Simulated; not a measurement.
## SrN$_{2}$ under compression and expansion

```cif
data_structure
_symmetry_space_group_name_H-M 'I4/mmm'
_symmetry_Int_Tables_number 139
_cell_length_a 3.8119
_cell_length_b 3.8119
_cell_length_c 6.2826
_cell_angle_alpha 90.000
_cell_angle_beta 90.000
_cell_angle_gamma 90.000
_cell_volume 91.29
loop_
_atom_site_label
_atom_site_type_symbol
_atom_site_symmetry_multiplicity
_atom_site_Wyckoff_symbol
_atom_site_fract_x
_atom_site_fract_y
_atom_site_fract_z
_atom_site_occupancy
Sr1 Sr 2 a 0.00000 0.00000 0.00000 1
N1 N 4 e 0.00000 0.00000 0.40240 1
```

The runs use the primitive cell with vectors (-1.906, 1.906, 3.141), (1.906, -1.906, 3.141), (1.906, 1.906, -3.141) Å, to which the k mesh refers.

The geometry is COD entry 1534678, unchecked; take it as a test cell.

All numbers are computed: DFT, PBEsol, all-electron LAPW, scalar-relativistic; DFT, PBEsol, PAW with the program's default frozen-core files, scalar-relativistic.

For LAPW: a Γ-centred 11×11×11 k mesh, Fermi–Dirac smearing of 0.01 eV, basis error target 0.5 meV/atom, no spin polarisation. PAW takes a cutoff of 420 eV at this cell (files made with PBE, cores remade for this functional). The runs share mesh, smearing and spin set-up. Plane-wave (PAW) pressures include the program's estimate of the Pulay term.

The cell above is scaled evenly, with fractional coordinates and shape held.

```tsv
V/V(cell)	V (Å³/atom)	P, LAPW (GPa)	P, PAW (GPa)	free energy over the lowest listed, PAW (meV/atom)
0.9400	14.302	6.48	6.41	14.9
0.9600	14.606	3.77	3.71	5.4
0.9800	14.911	1.34	1.29	0.7
0.9900	15.063	0.22	0.17	0.0
1.0000	15.215	-0.84	-0.89	0.3
1.0100	15.367	-1.85	-1.90	1.7
1.0200	15.519	?	?	?
1.0400	15.824	-4.57	-4.62	11.0
1.0600	16.128	-6.15	-6.21	21.3
```

(1) Fill in the row V/V(cell) = 1.0200.

(2) What do Birch–Murnaghan fits to the pressures give?

Results:

(1) P, LAPW (GPa) = -2.80, P, PAW (GPa) = -2.85, free energy over the lowest listed, PAW (meV/atom) = 3.9.

(2) LAPW: V0 = 15.09 Å³/atom, B0 = 107 GPa, B0′ = 4.3; PAW: V0 = 15.09 Å³/atom, B0 = 107 GPa, B0′ = 4.3.

Run times: 18 timed runs behind this (inputs of 3 atoms) took 5.3 s to 4.1 min of wall time each (median 1.8 min), on one thread of Arm Neoverse V1 or Intel Xeon Platinum 8259CL (Skylake/Cascade Lake). Launch command: `dft run input.yaml --threads 1 --pin off --max-ram 4096MiB --backend cpu --events-out ev --progress --plain --runs-dir out`. The hosts were shared with other jobs. The program was a development build.
